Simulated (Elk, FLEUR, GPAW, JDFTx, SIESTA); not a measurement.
## Fitting the PBEsol energy curve of NaI

Space group Fm-3m (No. 225). a = 6.473 Å, b = 6.473 Å, c = 6.473 Å, α = 90.00°, β = 90.00°, γ = 90.00°
```csv
atom,site,symmetry,x,y,z
I,4b,m-3m,0.5000,0.0000,0.0000
Na,4a,m-3m,0.0000,0.0000,0.0000
```

The cell was scaled at fixed shape and fractions and run with SIESTA, files PseudoDojo sr-pbesol-0.4.1-standard, DZP (energy shift 0.003 Ry; two zetas on semicore shells); PBEsol, k mesh 7 × 7 × 7 on the cell of 2 atoms, fermi-dirac occupations of 0.05 eV, no spin polarisation, no spin-orbit coupling. Energies are those that the program minimises, any entropy of the smearing included.

```csv
V (Å³/atom),energy over the lowest row (meV/atom)
31.8650,3.036
32.5430,0.675
33.2210,0.000
33.8990,?
34.5770,3.257
35.2549,6.610
35.9329,11.039
```

Fit the third-order Birch-Murnaghan form, give V0, B0 and B′, and predict the energy left open.

With y = (V0/V)^(2/3), E = E0 + (9 V0 B0/16) [(y - 1)³ B′ + (y - 1)² (6 - 4y)]. Least squares through the rows shown give V0 = 33.1357 Å³/atom, E0 = 0.022 meV, B0 = 18.11 GPa (1 eV/Å³ = 160.218 GPa) and B′ = 6.10, with a largest miss of 0.034 meV. At V = 33.8990 the form with these constants gives 0.964 meV; the run gave 0.806 meV an atom. Other set-ups at this level, from all their volumes (Å³/atom, GPa): Elk, all-electron APW+lo, large basis: V0 32.832, B0 17.05; FLEUR, all-electron, FLAPW: V0 32.838, B0 17; GPAW, PAW data sets generated for this functional: V0 32.862, B0 17.08; JDFTx, PseudoDojo-SR-PBEsol-0.4.1-standard with smoothed tails: V0 32.805, B0 17.24.

Wall-clock times with 2 atoms in the input, where recorded: PBEsol equation of state in GPAW, 2.3 min on one thread of Intel Xeon Platinum 8259CL (Skylake/Cascade Lake). The times give a sense of scale. The hosts were shared with other jobs.
